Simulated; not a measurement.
# Computed properties of TaAl3

```
Ta Al
1.0
    -1.91710    1.91710    4.25130
     1.91710   -1.91710    4.25130
     1.91710    1.91710   -4.25130
Ta Al
1 3
Direct
  0.00000 0.00000 0.00000
  0.50000 0.50000 0.00000
  0.75000 0.25000 0.50000
  0.25000 0.75000 0.50000
```

Atoms are numbered in the order listed.

The cell is the one relaxed in the Materials Project (mp-869), not relaxed further here; entries there can be hypothetical.

No spin–orbit coupling, which matters for the heavy atoms here.

Methods: DFT, r2SCAN, all-electron LAPW, scalar-relativistic; DFT, r2SCAN, PAW with the program's default frozen-core files, scalar-relativistic.

For LAPW: a Γ-centred 12×12×12 k mesh, Fermi–Dirac smearing of 0.08 eV, basis error target 1 meV/atom, no spin polarisation. PAW takes a cutoff of 500 eV at this cell (files made with PBE, cores remade for this functional). The runs share mesh, smearing and spin set-up. Values come from LAPW unless marked.

```json
{
 "Band gap": "none at this level of theory (metallic, semimetallic, or a small gap that the functional closes)",
 "Volume per atom": "15.62 Å³"
}
```

Problem. Density of states at the Fermi level (0.2 eV bin): what does the calculation give?

Solution. 0.42 states/eV per cell.

Problem. Pressure at this cell: what does the calculation give?

Solution. 0.13 GPa.

Problem. Löwdin charges (with 0.15 e of the cell spilling out of the atomic basis, so their sizes and signs hang on that basis): what does the calculation give?

Solution. Ta1 0.08, Al2 0.07, Al3 0.00 e.

Problem. Bader charges (from the PAW run): what does the calculation give?

Solution. Ta1 -1.25, Al2 +0.44, Al3 +0.40 e.

Timing: of two timed runs behind this (inputs of 4 atoms), the shorter took 1.9 min of wall time and the longer 2.1 min, on one thread (processor not recorded). Launch command: `dft run input.yaml --threads 1 --pin off --max-ram 4096MiB --backend cpu --events-out ev --progress --plain --runs-dir out`. The program was a development build.
